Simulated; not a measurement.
CsH, DFT, PBE, all-electron LAPW, scalar-relativistic, run on 1 thread of Arm Neoverse V1 on a shared host.

The cell is COD entry 9008622, as deposited and not checked against the literature; nothing was relaxed. The listed cell was then made from it by scaling, straining or moving an atom.

Command: `dft run input.yaml --threads 1 --pin off --max-ram 2048MiB --backend cpu --events-out ev --progress --plain --runs-dir out`

```yaml
crystal:
  lattice:
    - [0.0, 3.2402715855, 3.2402715855]
    - [3.2402715855, 0.0, 3.2402715855]
    - [3.2402715855, 3.2402715855, 0.0]
  atoms:
    - { symbol: Cs, position: [0.0, 0.0, 0.0] }
    - { symbol: H, position: [0.5, 0.5, 0.5] }
kpoints:
  mp_grid: { grid: [8, 8, 8] }
scf:
  occupations: { method: fermi_dirac, width: 0.03 }
hamiltonian:
  xc: pbe
  pseudopotentials: { kind: all_electron, lapw: { basis_error: 0.0005 } }
output:
  forces: true
  stress: true
  eigenvalues: true
```

Task: How large is the problem that the program sets up?

Result: 29 irreducible k-points, 169 plane waves at Γ, 17 bands.

Task: Estimate the wall time and the peak memory.

Result: 3.1 s of wall time for 6 SCF iterations, with a peak of 0.23 GiB. Times on shared machines scatter by tens of per cent.

Task: And the same cell and mesh by PAW with the default files, asked for forces, stress, eigenvalues, efg, write_density, write_potential, elf, on the same hardware?

Result: 3.2 s, peak memory 0.36 GiB.

Task: And the same cell and mesh by all-electron PAW (datasets made for this crystal), asked for forces, stress, eigenvalues, efg, on the same hardware?

Result: 3.2 s, peak memory 0.37 GiB.
